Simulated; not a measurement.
# CuO (P4/mmm): a series of runs

One crystal, CuO, is run at these levels: PBE, PBEsol+U, r2SCAN; tasks: band structure.

Everything below comes from runs of the program. Logs are shortened: lines on timing, memory, paths and dates and some standing lists are left out, and cuts for length are marked.

### Step 1. The structure

Symmetry: P4/mmm, No. 123, tetragonal system. The conventional cell has a = 4.161 Å, b = 4.161 Å, c = 3.888 Å, α = 90.00°, β = 90.00°, γ = 90.00°. Cu (site symmetry mmm) has 4 O at 1.94 to 2.08 Å as nearest neighbours. Around Cu (site symmetry 4/mmm) lie 6 O at 1.94 to 2.08 Å. O (site symmetry 4/mmm) is surrounded by 6 Cu at 1.94 to 2.08 Å. O (site symmetry mmm) is surrounded by 4 Cu at 1.94 to 2.08 Å.

Measurements of this composition are mostly on another form, of space group No. 15.

### Step 2. Band structure, PBE

The input, input.yaml:

```yaml
crystal:
  lattice:
    - [4.160937, 0.0, 0.0]
    - [0.0, 4.160937, 0.0]
    - [0.0, 0.0, 3.887643]
  atoms:
    - { symbol: Cu, position: [0.5, 0.0, 0.5] }
    - { symbol: Cu, position: [0.0, 0.5, 0.5] }
    - { symbol: Cu, position: [0.0, 0.0, 0.0] }
    - { symbol: O, position: [0.0, 0.0, 0.5] }
    - { symbol: O, position: [0.5, 0.0, 0.0] }
    - { symbol: O, position: [0.0, 0.5, 0.0] }
hamiltonian:
  xc: pbe
  pseudopotentials: { kind: paw }
kpoints:
  mp_grid: { grid: [7, 7, 7] }
  band_path:
    path:
      - [[0.0, 0.0, 0.0], [0.0, 0.5, 0.0], [0.5, 0.5, 0.0], [0.0, 0.0, 0.0], [0.0, 0.0, 0.5], [0.0, 0.5, 0.5], [0.5, 0.5, 0.5], [0.0, 0.0, 0.5]]
      - [[0.0, 0.5, 0.0], [0.0, 0.5, 0.5]]
      - [[0.5, 0.5, 0.0], [0.5, 0.5, 0.5]]
    npoints: 14
scf:
  occupations: { method: fermi_dirac, width: 0.05 }
  n_extra_bands: 15
output:
  forces: true
  stress: true
  eigenvalues: true
  fatbands: true
```

Potentials or basis: built-in PAW.

Started as:

```bash
$ dft run input.yaml --threads 2 --pin off --max-ram 5632MiB --backend cpu --events-out ev --progress --plain --runs-dir out
```

The program printed:

```text
Warning: RAYON_NUM_THREADS=2 ignored (pool sized by the plan → 2); use --threads N
scf.n_extra_bands = 15 over 38 filled bands (N_el = 75.0): the run solves 53 bands
Engine: dft, aarch64-unknown-linux-gnu
Pseudopotentials: kind: paw
Pseudopotential: Cu, paw, valence charge 19, recommended cutoff 420 eV (normal), Cu.paw
Pseudopotential: O, paw, valence charge 6, recommended cutoff 420 eV (normal), O.paw
Functional definition: PBE
  parameter kappa = 0.804
  parameter beta = 0.06672455060314922
  exchange = pbe_x(kappa = kappa, mu = beta*pi^2/3)
  correlation = pbe_c(beta = beta)
Crystal: 6 atoms, lattice volume = 67.308 Å³
Basis set: ecut = 420 eV, 1309 PW (Γ), exchange–correlation on 60×60×54 points (8 copies of the dense FFT grid, shifted against one another)
Bands: 53, of which v1, the nominal top of the filled ones, is band 38 counted from 1 (37 counted from 0)
Symmetry: 16 space group operations
Space group: P4/mmm (ITA 123), of the structure as read, at distance tolerance 4.1e-5 Å
k-points: 40 of 343
Non-local potential: Cu, projectors of the file, l = 0: 3, l = 1: 2, l = 2: 3, l = 3: 1
Non-local potential: O, projectors of the file, l = 0: 2, l = 1: 2, l = 2: 1
PAW form: soft (Blöchl's): semilocal exchange-correlation on the pseudo side does not see the compensation charge
PAW one-centre angular grid: Cu, 590 points (default); XC on 64 Gauss nodes
PAW one-centre angular grid: O, 110 points (default); XC on 64 Gauss nodes
Initial density: superposition of atomic densities (neutral atoms: chi_scale 0, normalization atom), corrected by the library's trained network
Initial wavefunctions: pseudopotential atomic-orbital guess
Functional: x = pbe(κ = 0.804, μ = 0.2195149727645171), c = pbe(β = 0.06672455060314922)
SCF iter   1: F=—  HF=-21572.179229 eV  |F-HF|=—  |Δ(HF+E_count)|=         —  Δρ=7.13e-3  dr2=2.93e-2  ethr=1.77e-3  ⟨swp⟩=5.6  Hψ=7984  notcnv=0  defer=65
preconditioner: auto → LDOS  [metal: Δε(μ)=0.016 eV  Ē_g=15.390 eV  σ=0.050 eV  W_gap=0.08  n_scr=26 (ndim 8)  ℏωp=32.3 eV  f_vac=0.127  D(μ)=3.55/eV (n_scr^D=30)  β→1.0]
SCF iter   2: F=—  HF=-21572.177712 eV  |F-HF|=—  |Δ(HF+E_count)|=   1.52e-3  Δρ=2.48e-3  dr2=2.07e-3  ethr=3.91e-5  ⟨swp⟩=2.1  Hψ=3334  notcnv=0  defer=336
SCF iter   3: F=—  HF=-21572.178786 eV  |F-HF|=—  |Δ(HF+E_count)|=   1.07e-3  Δρ=3.51e-3  dr2=4.81e-3  ethr=2.76e-6  ⟨swp⟩=2.0  Hψ=3445  notcnv=0  defer=336
SCF iter   4: F=—  HF=-21572.177559 eV  |F-HF|=—  |Δ(HF+E_count)|=   1.23e-3  Δρ=4.29e-4  dr2=1.10e-4  ethr=2.76e-6  ⟨swp⟩=2.0  Hψ=3099  notcnv=0  defer=336
SCF iter   5: F=—  HF=-21572.177554 eV  |F-HF|=—  |Δ(HF+E_count)|=   4.89e-6  Δρ=1.32e-4  dr2=9.13e-6  ethr=1.47e-7  ⟨swp⟩=2.3  Hψ=2464  notcnv=0  defer=336
SCF iter   6: F=—  HF=-21572.177472 eV  |F-HF|=—  |Δ(HF+E_count)|=   8.21e-5  Δρ=3.61e-5  dr2=7.63e-7  ethr=1.22e-8  ⟨swp⟩=2.1  Hψ=2806  notcnv=0  defer=336
SCF iter   7: F=—  HF=-21572.177472 eV  |F-HF|=—  |Δ(HF+E_count)|=   3.35e-8  Δρ=2.05e-5  dr2=2.14e-7  ethr=1.33e-10  ⟨swp⟩=9.6  Hψ=10576  notcnv=0
SCF iter   8: F=-21572.177472 eV  HF=-21572.177472 eV  |F-HF|=7.65e-8  |Δ(HF+E_count)|=   9.83e-9  Δρ=1.18e-5  dr2=6.69e-8  ethr=1.33e-10  ⟨swp⟩=4.3  Hψ=6160  notcnv=0
SCF 1 converged in 8 iterations: F = -21572.177472 eV  dr2 = 6.69e-8
NSCF: frozen V_eff on 129 k-points
SCF converged after 8 iterations
Free energy (F): -21572.177472 eV
Harris-Foulkes:  -21572.177472 eV  (|F-HF|=7.65e-8)
Internal energy: -21572.147176 eV  (E = F + TS)
E sigma→0 (E₀):  -21572.162324 eV
Entropy (-TS):   -0.030297 eV (-5.049 meV/atom)
Fermi energy:    10.034731 eV
--- Per-component energies (eV) ---
  E_band       = -1416.750115
  E_kinetic    = 1411.841433
  E_local      = -16077.890741  (includes V_loc(G=0)·N_el)
  E_nonlocal   = 1322.754066
  E_hartree    = 7005.220915
  E_xc         = -484.137272
  E_vxc        = -621.372762  (∫ρ·V_xc dr)
  E_paw        = -5463.103736  (= ΣΔE_a)
  E_vpaw       = -1462.512888  (= ΣTr[D̂ρ^β])
  E_aug_tail   = 0.008043  (compensation charges beyond the density's cutoff)
  E_ewald      = -9286.839884
  E_smearing   = -0.030297  (= −TS)
  E_closure    = -0.000000  (closes the sum)
  Σ components = -21572.177472   (vs F -21572.177472, Δ=0.00e0)
--- Forces (eV/Å), atoms counted from 1 ---
  atom   1  Cu    -0.00000000    -0.00000000    -0.00000000
  atom   2  Cu    -0.00000000     0.00000000     0.00000000
  atom   3  Cu     0.00000000     0.00000000     0.00000000
  atom   4  O     -0.00000000     0.00000000     0.00000000
  atom   5  O      0.00000000    -0.00000000     0.00000000
  atom   6  O      0.00000000    -0.00000000     0.00000000
  max |Σ_I F_I| component: 4.71e-28 eV/Å
--- Stress (GPa, compression-positive) ---
        2.092425       0.000000       0.000000
        0.000000       2.092425       0.000000
        0.000000       0.000000       1.076689
  P = ⅓ Tr σ = 1.7538 GPa (17.538 kbar)
--- Band table (eV; the first three rows and the last of 40) ---
  k-point 0: bands = ["-102.5988", "-102.0956", "-102.0946", "-60.0399", "-59.9352", "-59.9352", "-59.6154", "-59.6142", "-59.5304", "-59.5304", "-59.2979", "-59.2979", "-9.8017", "-7.7704", "-7.3428", "4.0932", "4.2440", "4.2440", "6.7369", "6.7369", "6.7958", "7.0632", "7.1514", "7.1522", "7.2281", "7.2281", "7.6971", "7.7191", "7.7766", "8.0038", "8.0038", "8.2487", "8.2820", "8.2820", "8.5104", "8.5592", "8.5592", "8.5674", "8.6586", "11.3186", "16.0924", "17.5369", "18.8005", "18.8005", "21.1385", "21.7155", "23.4296", "24.3448", "24.3448", "25.7372", "25.7372", "28.0235", "28.0572"]
  k-point 1: bands = ["-102.5988", "-102.0956", "-102.0946", "-60.0399", "-59.9351", "-59.9351", "-59.6155", "-59.6142", "-59.5304", "-59.5304", "-59.2979", "-59.2979", "-9.7339", "-7.7790", "-7.3019", "3.8207", "4.2659", "4.2659", "6.1105", "6.1401", "6.2679", "6.2679", "7.0951", "7.1872", "7.5841", "7.5841", "7.7461", "7.7774", "7.7774", "7.8093", "8.2340", "8.2683", "8.3506", "8.3506", "8.5106", "8.8106", "8.9492", "8.9492", "9.0544", "12.0055", "16.4148", "17.9672", "18.5838", "18.5838", "20.3410", "22.5274", "23.5690", "23.9041", "23.9041", "26.1017", "26.1017", "26.4354", "29.0868"]
  k-point 2: bands = ["-102.5988", "-102.0956", "-102.0945", "-60.0399", "-59.9351", "-59.9351", "-59.6156", "-59.6142", "-59.5305", "-59.5305", "-59.2978", "-59.2978", "-9.5684", "-7.8113", "-7.2075", "3.3750", "4.3379", "4.3379", "4.8912", "5.1636", "5.6992", "5.6992", "7.1812", "7.2264", "7.3276", "7.3276", "7.6630", "7.8763", "8.0807", "8.0807", "8.1945", "8.5110", "8.6168", "8.6168", "8.6697", "9.0753", "9.4615", "9.4615", "9.6843", "13.4616", "17.0711", "18.1085", "18.1085", "19.1014", "19.5628", "23.3754", "23.3754", "23.7463", "23.9950", "24.9285", "26.1978", "26.1978", "27.2469"]
  k-point 39: bands = ["-102.5988", "-102.0951", "-102.0951", "-60.0401", "-59.9353", "-59.9353", "-59.6148", "-59.6148", "-59.5356", "-59.5251", "-59.3028", "-59.2931", "-9.1950", "-7.3945", "-7.3567", "2.1826", "2.7518", "2.7602", "4.6961", "4.7697", "4.7736", "4.9883", "5.3206", "7.4495", "7.7375", "7.7874", "7.9619", "8.0225", "8.0253", "8.1848", "8.6247", "8.8338", "8.9728", "9.5694", "10.1174", "11.0472", "11.0962", "11.1541", "11.1814", "12.2836", "16.8741", "18.0963", "18.1718", "19.1213", "19.1387", "21.4019", "21.6081", "24.1104", "25.9215", "26.2190", "26.8071", "26.9411", "27.9441"]
```

Run time: 14 s. Hardware: 2 threads of Arm Neoverse V1, shared host; peak memory 0.42 GiB.

What came out:

* Free energy: -21572.1775 eV
* Pressure: 1.8 GPa
* Band gap on the k mesh: none (metal or under the smearing width)

Levels at the corners of the path, in eV from the Fermi level:
```csv
point,band 34,band 35,band 36,band 37,band 38,band 39,band 40,band 41,band 42,band 43
Γ,-1.75,-1.52,-1.48,-1.48,-1.47,-1.38,1.28,6.06,7.50,8.77
X,-1.65,-1.56,-1.49,-1.01,-0.72,-0.64,3.80,3.95,8.46,8.53
M,-1.44,-1.41,-0.78,-0.48,-0.48,0.95,3.58,6.23,6.23,8.40
Γ,-1.75,-1.52,-1.48,-1.48,-1.47,-1.38,1.28,6.06,7.50,8.77
Z,-1.15,-1.15,-0.76,-0.20,-0.20,0.01,5.08,6.74,7.65,7.65
R,-1.10,-0.82,-0.46,-0.10,1.16,1.23,4.64,6.47,7.53,8.19
A,-0.39,0.15,1.20,1.21,1.28,1.28,1.90,6.93,8.30,8.30
Z,-1.15,-1.15,-0.76,-0.20,-0.20,0.01,5.08,6.74,7.65,7.65
X,-1.65,-1.56,-1.49,-1.01,-0.72,-0.64,3.80,3.95,8.46,8.53
R,-1.10,-0.82,-0.46,-0.10,1.16,1.23,4.64,6.47,7.53,8.19
M,-1.44,-1.41,-0.78,-0.48,-0.48,0.95,3.58,6.23,6.23,8.40
A,-0.39,0.15,1.20,1.21,1.28,1.28,1.90,6.93,8.30,8.30
```

Caveat: the pressure holds a Pulay correction of +0.7 GPa for the finite cutoff; an odd number of electrons without spin polarisation forces a metal; a magnetic or distorted state may lie lower; the run has no spin polarisation; semilocal functionals often make such compounds metallic where correlation or magnetic order opens a gap, which also shifts bond lengths. With open d or f shells a metallic result of PBE can be an artefact of self-interaction; +U or a hybrid may open a gap.

### Step 3. Band structure, PBEsol+U

Changes to input.yaml since step 2:

```diff
@@ -13,4 +13,5 @@
 hamiltonian:
-  xc: pbe
+  xc: pbesol
   pseudopotentials: { kind: paw }
+  hubbard: { sites: [{ species: Cu, l: d, u_eff: 4.5 }] }
 kpoints:
@@ -30,2 +31,6 @@
   eigenvalues: true
-  fatbands: true
+  fatbands: false
+  write_density: true
+  write_potential: true
+  elf: true
+  volumetric_format: npy
```

Potentials or basis: built-in PAW.

Started as:

```bash
$ dft run input.yaml --threads 2 --pin off --max-ram 5632MiB --backend cpu --events-out ev --progress --plain --runs-dir out
```

Run time: 14 s. Hardware: 2 threads of Arm Neoverse V1, shared host; peak memory 0.62 GiB.

Results (log left out):

- Free energy: -21440.1416 eV
- Pressure: -3.0 GPa
- Band gap on the k mesh: none (metal or under the smearing width)

Stress tensor (GPa, compression positive):
```
-2.89  0.00  0.00
 0.00 -2.89  0.00
 0.00  0.00 -3.16
```

Levels at the corners of the path, in eV from the Fermi level:
```tsv
point	band 35	band 36	band 37	band 38	band 39	band 40	band 41	band 42
Γ	-2.43	-1.88	-1.66	-1.15	-1.15	1.67	6.62	8.12
X	-1.80	-1.76	-0.98	-0.81	-0.72	4.33	4.40	8.98
M	-1.65	-0.68	-0.68	-0.46	1.00	4.04	6.75	6.75
Γ	-2.43	-1.88	-1.66	-1.15	-1.15	1.67	6.62	8.12
Z	-1.40	-0.85	-0.22	-0.22	-0.07	5.48	7.12	8.17
R	-0.87	-0.57	-0.15	1.24	1.32	5.09	6.92	8.10
A	0.22	1.25	1.29	1.37	1.37	2.40	7.42	8.72
Z	-1.40	-0.85	-0.22	-0.22	-0.07	5.48	7.12	8.17
X	-1.80	-1.76	-0.98	-0.81	-0.72	4.33	4.40	8.98
R	-0.87	-0.57	-0.15	1.24	1.32	5.09	6.92	8.10
M	-1.65	-0.68	-0.68	-0.46	1.00	4.04	6.75	6.75
A	0.22	1.25	1.29	1.37	1.37	2.40	7.42	8.72
```

Eigenvalues of the final occupation matrices:
```tsv
site	spin	trace	eigenvalues
site 1	1	4.80	0.84 0.98 0.99 0.99 1.00
site 2	1	4.80	0.84 0.98 0.99 0.99 1.00
site 3	1	4.71	0.84 0.87 1.00 1.00 1.00
```

Caveat: the pressure holds a Pulay correction of +0.7 GPa for the finite cutoff; an odd number of electrons without spin polarisation forces a metal; a magnetic or distorted state may lie lower; the run has no spin polarisation; U without spin polarisation on a metal has little footing; the PAW data sets come from PBE, with cores solved anew for the run's functional, which leaves a small shift of forces and pressure.

[end of part 1 of 2]
